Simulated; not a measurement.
The system is CrAgS2.

```
Ag Cr S
1.0
     1.74870    1.00961    6.82700
    -1.74870    1.00961    6.82700
     0.00000   -2.01922    6.82700
Ag Cr S
1 1 2
Direct
  0.84400 0.84400 0.84400
  0.00000 0.00000 0.00000
  0.26590 0.26590 0.26590
  0.72870 0.72870 0.72870
```

Base run:

```yaml
Program: an electronic-structure code
Functional: PBEsol
Potentials_or_basis: all-electron LAPW, non-relativistic
Cutoff: 266 eV (chosen from the basis error)
Basis_error_allowed: 0.002 eV/atom
k_mesh: 9 × 9 × 9
Occupations: fermi-dirac, width 0.05 eV
Spin: collinear spin, ferromagnetic start
Starting_moments: "[0.0, 3.0, 0.0, 0.0] μB"
```

Its results: band gap on the k mesh 0.73 eV, indirect (least direct gap 0.82 eV); pressure -1.6 GPa; net moment 3.00 μB per cell; site moments Ag +0.02; Cr +2.92; S -0.02, -0.06 μB; largest force 0.956 eV/Å.

Q: The run is repeated on the same cell with these changes: potentials or basis from all-electron LAPW, non-relativistic to all-electron PAW datasets made for the crystal. What comes out?

A: Band gap on the k mesh 0.64 eV, indirect (least direct gap 0.79 eV); pressure -3.7 GPa; net moment 3.00 μB per cell; site moments Ag +0.01; Cr +2.66; S -0.02, -0.06 μB; largest force 0.576 eV/Å.

Caveats: a cell with one magnetic atom can't hold antiferromagnetic order, which such compounds often take; relativity is left out, which matters for the heavier elements (some runs).

A k mesh can miss the band edges.

The runs don't all hold the same shells in valence.

Run times: of two timed runs behind this (PBEsol band structure; inputs of 4 atoms), the shorter took 1.7 min of wall time and the longer 2 min, on 4 threads of Intel Xeon at 2.5 GHz (Skylake/Cascade Lake). Launch command: `dft run input.yaml --threads 4 --pin off --max-ram 12288MiB --backend cpu --events-out ev --progress --plain --runs-dir out`. The hosts were shared, so the times are rough. The program was a development build.
